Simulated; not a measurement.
Run this with the program, Python API and show what comes out.

The script reads `sr2ysbo6.xyz`:
```text
10
Lattice="0.0 4.199674 4.199674 4.199674 0.0 4.199674 4.199674 4.199674 0.0" Properties=species:S:1:pos:R:3 pbc="T T T"
Sr    6.29951100    6.29951100    6.29951100
Sr    2.09983700    2.09983700    2.09983700
Y     0.00000000    0.00000000    0.00000000
Sb    4.19967400    4.19967400    4.19967400
O     4.19967400    4.19967400    6.19235212
O     4.19967400    6.19235212    4.19967400
O     4.19967400    2.20699588    4.19967400
O     2.20699588    4.19967400    4.19967400
O     4.19967400    4.19967400    2.20699588
O     6.19235212    4.19967400    4.19967400
```

`run_bands.py`
```python
'''Band structure of Sr2YSbO6.'''

from pathlib import Path

import dft as az
import numpy as np

xtal = az.Crystal.from_extxyz('sr2ysbo6.xyz')

# high-symmetry points in fractions of the reciprocal vectors
path = [
    ('G', (0.0, 0.0, 0.0)),
    ('X', (0.5, 0.0, 0.5)),
    ('U', (0.625, 0.25, 0.625)),
]
model = (
    xtal.calculation()
    .functional('pbe')
    .pseudopotentials('nc')
    .kpoints(spacing=0.4)
    .occupations('fixed')
    .eigensolver('davidson')
    .scf(max_iterations=150)
    .band_structure([point for _, point in path], intervals=10)
    .density()
    .potential()
    .electron_localization_function()
    .output_files(volumetric_format='npy')
)
done = model.run()
report = done.report

n_atoms = len(report['lattice']['sites'])
print('F =', round(report['free_energy_ev'], 4), 'eV for', n_atoms, 'atoms')
print('E(sigma -> 0) =', round(report['energy_sigma0_ev'], 4), 'eV, TS =', round(report['entropy_ts_ev'], 5), 'eV')
print('closed by', report['closed_by'], 'after', report['n_iterations'], 'iterations')

folder = Path(done.write_results('fields'))
for name in sorted(p.name for p in folder.glob('*.npy')):
    field = np.load(folder / name)
    print(f'{name:16s} {str(field.shape):16s} min {field.min():10.4f}  mean {field.mean():10.4f}  max {field.max():10.4f}')

bands = done.band_structure()
fermi = bands.fermi_energy_ev
for spin, channel in enumerate(bands.channels):
    print('channel', spin, '- levels within 6 eV of the Fermi level')
    for i, (label, _) in enumerate(path):
        levels = channel.eigenvalues_ev[i * 10] - fermi
        print(f'  {label:3s}', ' '.join(f'{e:7.3f}' for e in levels if abs(e) < 6))
```

```console
$ python run_bands.py
DeckWarning: basis.ecutwfc = 1240 eV, auto-derived from the records' recommended cutoffs: set by O (normal level)
F = -8350.1862 eV for 10 atoms
E(sigma -> 0) = -8350.1862 eV, TS = 0.0 eV
closed by deck_thresholds after 9 iterations
elf.npy          (72, 72, 72)     min     0.0000  mean     0.3235  max     0.8961
rho.npy          (72, 72, 72)     min     0.0231  mean     0.5535  max    11.2630
v_es.npy         (72, 72, 72)     min  -442.6551  mean     3.4982  max    28.2054
v_tot.npy        (72, 72, 72)     min  -479.4662  mean    -7.1186  max     8.1342
channel 0 - levels within 6 eV of the Fermi level
  G    -3.699  -3.699  -3.699  -2.774  -2.774  -2.774  -2.154  -2.154  -0.984  -0.984  -0.984  -0.803  -0.803  -0.803   0.000   0.000   0.000   3.524   4.987   4.987   5.452   5.452   5.452   5.802   5.802   5.802   5.964
  X    -3.682  -3.682  -3.548  -3.393  -2.210  -2.166  -1.876  -1.876  -1.798  -1.552  -1.426  -1.426  -1.360  -1.360  -1.034  -1.034  -0.062   4.152
  U    -4.114  -4.078  -3.623  -3.111  -2.362  -2.100  -2.007  -1.715  -1.688  -1.563  -1.508  -1.371  -1.325  -1.043  -0.894  -0.878  -0.234   4.564
```
(Warnings from the package without file and line.)

What to keep in mind:
- These settings explore the input space; cutoff and mesh may be short of convergence.
- No spin polarisation was allowed.
- The computed bands are complete only to about 6.0 eV above the Fermi level.
- With fixed filling the reported Fermi level is the top filled level among the k-points of the SCF.
- Densities and potentials on the grid are those of the valence electrons, and inside the cores they hang on the potentials used.
- This cell is a computed structure, which may not be the phase found in nature.
- Gaps and levels are Kohn-Sham values on a finite set of k-points, without spin-orbit coupling.
- Cost: of the order of 50 core-seconds.

(Lines on the test bed's own set-up are left out of the output.)
